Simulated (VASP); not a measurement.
# PrTe under changes of volume

One of the cells (32.143 Å³/atom); the others are scaled copies at fixed shape and fractional positions:

```
CELL_PARAMETERS angstrom
0.00000 3.17952 3.17952
3.17952 0.00000 3.17952
3.17952 3.17952 0.00000
ATOMIC_POSITIONS crystal
Pr 0.00000 0.00000 0.00000
Te 0.50000 0.50000 0.50000
```

* Program: VASP 6.6.1
* Functional: PBE
* Potentials or basis: VASP PAW PBE potentials, release 64 (Pr, Te)
* Cutoff: 520 eV
* k mesh: 7 × 7 × 7
* Occupations: fermi-dirac, width 0.05 eV
* Spin: collinear spin, ferromagnetic start
* Starting moments: [2.0, 0.0] μB

| volume (Å³/atom) | energy over the lowest point (meV/atom) | pressure (GPa) | moment (μB per cell) |
| --- | --- | --- | --- |
| 29.622 | 84.67 | 7.1 | 2.47 |
| 30.252 | 58.99 | 5.7 | 2.50 |
| 30.882 | ? | ? | ? |
| 32.143 | 11.36 | 2.3 | 2.57 |
| 32.773 | 3.87 | 1.3 | 2.58 |
| 33.403 | 0.00 | 0.4 | 2.60 |

**Question.** What does the run at 30.882 Å³/atom give?

**Answer.** Energy over the lowest point 38.51 meV/atom; pressure 4.5 GPa; moment 2.52 μB per cell.

Worked out: A Birch-Murnaghan fit of order 3 (a polynomial in V^(-2/3)) to the other rows has its minimum at 33.84 Å³/atom, just outside them, with B0 = V·E''(V) = 42 GPa and B' = 3.9. It gives 38.52 meV/atom at 30.882 Å³/atom, against the run's 38.51, and -dE/dV = 4.6 GPa, against 4.5. A parabola through the other rows of the moment, of slope 0.0385 μB per Å³/atom there, gives 2.53 μB, against the run's 2.52.

Energies are extrapolated to zero smearing.

Caveats: the magnetic or orbital state may not be the lowest; without U or exact exchange the f levels are misplaced, which can close gaps and shift moments and volumes.

Cost: 6 timed runs behind this (PBE equation of state; inputs of 2 atoms) needed 52 to 66 s of wall time each (median 61 s), on one MPI rank of Intel Xeon 6975P-C (Granite Rapids). Launch command: `mpirun -np 1 vasp_std > vasp.out`. The hosts were shared with other jobs.
